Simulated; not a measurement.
TlBi2:

```
Bi Tl
1.0
     5.70866    0.00000    0.00000
    -2.85433    4.94385    0.00000
     0.00000    0.00000    3.39376
Bi Tl
2 1
Direct
  0.33333 0.66667 0.50000
  0.66667 0.33333 0.50000
  0.00000 0.00000 0.00000
```

The cell is a database's computed one.

Base run:

| Property | Result |
| --- | --- |
| Program | unnamed code |
| Functional | PBEsol |
| Potentials or basis | built-in PAW |
| Cutoff | 420 eV (not typed: the program's choice for these potentials) |
| k mesh | 6 × 6 × 8 |
| Occupations | fermi-dirac, width 0.05 eV |
| Spin | no spin polarisation |

Its results: band gap on the k mesh none (metal or under the smearing width); pressure -1.9 GPa.

**Question.** The run is repeated on the same cell with these changes: functional from PBEsol to LDA. What comes out?

**Answer.** Band gap on the k mesh none (metal or under the smearing width); pressure -3.3 GPa.

LDA binds more tightly than PBEsol, so the same cell stands under less pressure.

Caveats: spin-orbit coupling is left out, which moves the levels of the heavy elements; the PAW data sets come from PBE, with cores solved anew for the run's functional, which leaves a small shift of forces and pressure.

Wall time of the runs with 3 atoms in the input: LDA band structure, 5.2 s; PBEsol band structure, 5.7 s. They ran on 2 threads of Intel Xeon Platinum 8488C (Sapphire Rapids). Each time covers all that its run computed. The hosts were shared with other jobs. The program was a development build.
